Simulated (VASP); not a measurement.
Crystal: DyN.

```
CELL_PARAMETERS angstrom
0.00000 2.45250 2.45250
2.45250 0.00000 2.45250
2.45250 2.45250 0.00000
ATOMIC_POSITIONS crystal
Dy 0.00000 0.00000 0.00000
N 0.50000 0.50000 0.50000
```

```yaml
Program: VASP 6.6.1
Task: relaxation of cell and atoms
Functional: LDA
Potentials_or_basis: VASP PAW PBE potentials, release 64 (Dy, N)
Cutoff: 600 eV
k_mesh: 8 × 8 × 8
Occupations: fermi-dirac, width 0.05 eV
Spin: collinear spin, ferromagnetic start
Starting_moments: "[5.0, 0.0] μB"
```

At the start: pressure -13.0 GPa; volume 14.75 Å³/atom.

**Question.** Where does the relaxation end?

**Answer.** Over 11 steps the energy falls by 57.3 meV/atom and the volume is 13.47 Å³/atom (-8.7 %); space group Fm-3m (No. 225, to 0.05 Å); moment 5.03 μB per cell.

Step by step:
```tsv
step	energy change (eV)	largest force (eV/Å)	pressure (GPa)	volume (Å³)
1	0.0000	0.0000	-13.02	29.50
2	0.0078	0.0000	18.86	24.67
3	-0.1147	0.0000	-0.20	26.96
4	-0.1147	0.0000	0.22	26.91
5	-0.1146	0.0000	-0.62	26.98
6	-0.1147	0.0000	0.82	26.94
7	-0.1147	0.0000	-0.23	26.96
8	-0.1147	0.0000	-0.40	26.95
9	-0.1147	0.0000	-0.34	26.95
10	-0.1147	0.0000	-0.16	26.94
11	-0.1147	0.0000	-0.12	26.94
```

Final structure:
```xyz
2
Lattice="0.0000 2.3794 2.3794 2.3794 0.0000 2.3794 2.3794 2.3794 0.0000" Properties=species:S:1:pos:R:3 pbc="T T T"
Dy    0.0000    0.0000    0.0000
N     2.3794    2.3794    2.3794
```

Caveat: the magnetic or orbital state may not be the lowest; the PAW data sets were made with another functional, which shifts forces and pressure a little; without U or exact exchange the f levels are misplaced, which can close gaps and shift moments and volumes.

Run time: the LDA cell relaxation behind this (2 atoms in its input) took 6 min of wall time on one MPI rank of Intel Xeon Platinum 8488C (Sapphire Rapids). Launch command: `mpirun -np 1 vasp_std > vasp.out`. The host was shared with other jobs.
